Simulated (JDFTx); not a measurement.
BaF2 (Frankdicksonite):

```
Ba F
1.0
     0.00000    3.10005    3.10005
     3.10005    0.00000    3.10005
     3.10005    3.10005    0.00000
Ba F
1 2
Direct
  0.00000 0.00000 0.00000
  0.75000 0.75000 0.75000
  0.25000 0.25000 0.25000
```

| Quantity | Value |
| --- | --- |
| Program | JDFTx 1.7.0 (patched build) |
| Task | single point |
| Functional | PBE |
| Potentials or basis | PseudoDojo-SR-PBE-0.5-standard with smoothed tails |
| Cutoff | 1143 eV |
| Density cutoff | 9143 eV |
| k mesh | 8 × 8 × 8 |
| Occupations | fermi-dirac, width 0.05 eV |
| Spin | no spin polarisation |

On this cell: pressure 1.1 GPa; largest force zero by symmetry; band gap on the k mesh 6.85 eV, indirect (least direct gap 6.94 eV).

The same run follows on a disturbed copy (atoms moved at random, drawn with an rms of 0.05 Å):

```
CELL_PARAMETERS angstrom
0.00000 3.10005 3.10005
3.10005 0.00000 3.10005
3.10005 3.10005 0.00000
ATOMIC_POSITIONS crystal
Ba 0.01209 0.01108 0.98309
F 0.75274 0.75754 0.74234
F 0.23943 0.25306 0.25909
```

**Question.** What does the disturbed cell give?

**Answer.** The energy moves by +4.9 meV/atom; pressure 1.3 GPa; largest force 0.276 eV/Å; band gap on the k mesh 6.84 eV, indirect (least direct gap 6.90 eV).

Forces on the atoms (eV/Å):
```
Ba   0.131  0.045 -0.229
F    0.014  0.018  0.003
F   -0.145 -0.063  0.226
```

Stress tensor (GPa, compression positive):
```
 1.28  0.38 -0.17
 0.38  1.29 -0.27
-0.17 -0.27  1.25
```

Caveats: the empty levels aren't tightly converged; spin-orbit coupling is left out, which moves the levels of the heavy elements.

A k mesh can miss the band edges.

Run times: of two timed runs behind this (PBE single point; inputs of 3 atoms), the shorter needed 4.4 min of wall time and the longer 35 min, on one thread of Intel Xeon 6975P-C (Granite Rapids). Launch command: `jdftx -c 1 -i BaF2.in -o BaF2.out`. The hosts were shared, so the times are rough.
